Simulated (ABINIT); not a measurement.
Crystal: Yb.

```
Yb
1.0
     0.00000    2.74310    2.74310
     2.74310    0.00000    2.74310
     2.74310    2.74310    0.00000
Yb
1
Cartesian
  0.0000 0.0000 0.0000
```

```yaml
Program: ABINIT 10.8.3 (patched build)
Task: relaxation of cell and atoms
Functional: PBE
Potentials_or_basis: PseudoDojo NC SR PBE v0.4 lanthanides 3+ (4f in core; v0.4.1 standard for the other elements)
Cutoff: 680 eV
k_mesh: 6 × 6 × 6
Occupations: fermi-dirac, width 0.05 eV
Spin: collinear spin, ferromagnetic start
Starting_moments: "[1.0] μB"
```

At the start: pressure -8.4 GPa; volume 41.28 Å³/atom.

Problem. Where does the relaxation end?

Solution. Over 6 steps the energy falls by 398.0 meV/atom and the volume is 29.43 Å³/atom (-28.7 %); space group Fm-3m (No. 225, to 0.05 Å); moment 0.00 μB per cell.

Step by step:
| step | energy change (eV) | largest force (eV/Å) | pressure (GPa) | volume (Å³) |
| --- | --- | --- | --- | --- |
| 1 | 0.0000 | 0.0000 | -8.40 | 41.28 |
| 2 | -0.0542 | 0.0000 | -8.12 | 40.23 |
| 3 | -0.3098 | 0.0000 | 7.76 | 25.38 |
| 4 | -0.3935 | 0.0000 | -1.40 | 30.43 |
| 5 | -0.3980 | 0.0000 | -0.09 | 29.49 |
| 6 | -0.3980 | 0.0000 | 0.00 | 29.43 |

Final structure:
```cif
data_structure
_symmetry_space_group_name_H-M 'P 1'
_symmetry_Int_Tables_number 1
_cell_length_a 3.4655
_cell_length_b 3.4655
_cell_length_c 3.4655
_cell_angle_alpha 60.000
_cell_angle_beta 60.000
_cell_angle_gamma 60.000
_cell_volume 29.43
loop_
_atom_site_label
_atom_site_type_symbol
_atom_site_fract_x
_atom_site_fract_y
_atom_site_fract_z
_atom_site_occupancy
Yb1 Yb 0.00000 0.00000 0.00000 1
```

Caveat: the electronic state changed during the relaxation; the volume moved by over 15 %; the volume moved by -29 % from the deposited cell, more than functionals usually miss.

Timing: a run of the PBE cell relaxation behind this took 99 s of wall time on one thread of Arm Neoverse V2. The command was `abinit run.abi > log 2>&1`. The host was shared with other jobs, which can slow a run.
